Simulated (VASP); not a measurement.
Write the native input for VASP 6.6.1 that does the following.

```
Task                   : single point
Functional             : PBE
Potentials or basis    : VASP PAW PBE potentials, release 64 (Si)
Cutoff                 : 520 eV
k mesh                 : 4 × 4 × 4
Occupations            : gaussian, width 0.1 eV
Spin                   : no spin polarisation
Dipole correction      : no
Further INCAR settings : ALGO = Normal; EDIFF = 1e-06; NBANDS = 21
```

The structure of Si lies in POSCAR:

```
Si
1.0
    3.6712428888      0.0000000000     -0.8940872538
    0.0000000000      7.0006771486      0.0000000000
   -2.4171413625      0.0000000000      4.4611534051
Si
6
Direct
    0.0646996901      0.2500000000      0.9379643163
    0.9353003099      0.7500000000      0.0620356837
    0.5000000000      0.5000000000      0.5000000000
    0.5000000000      0.0000000000      0.5000000000
    0.9331945946      0.2500000000      0.3719037042
    0.0668054054      0.7500000000      0.6280962958
```

One way to write it, as run:

INCAR

```
SYSTEM = Si
PREC = Accurate
ENCUT = 520
EDIFF = 1E-6
ISMEAR = 0
SIGMA = 0.1
LREAL = .FALSE.
LASPH = .TRUE.
NELM = 100
ALGO = Normal
ISIF = 2
LWAVE = .FALSE.
LCHARG = .TRUE.
GGA = PE
LELF = .TRUE.
LVHAR = .TRUE.
NBANDS = 21
```

KPOINTS

```
regular mesh
0
G
  4 4 4
  0 0 0
```

Potentials or basis: VASP PAW PBE potentials, release 64 (Si).

Command:

```bash
$ cat potpaw_PBE.64/Si/POTCAR > POTCAR
$ mpirun -np 1 vasp_std > vasp.out
```

It gave:

```yaml
Pressure: -0.1 GPa
Largest_force: 0.005 eV/Å
Band_gap_on_the_k_mesh: zero (band 12 reaches 8.62 eV, above the bottom of band 13 at 6.96 eV)
```

Caveat: the k points lie up to 0.56 Å⁻¹ apart.

Wall time 58 s on 1 thread of Intel(R) Xeon(R) Platinum 8259CL CPU @ 2.50GHz (Skylake/Cascade Lake) (shared host), peak memory 0.23 GiB.
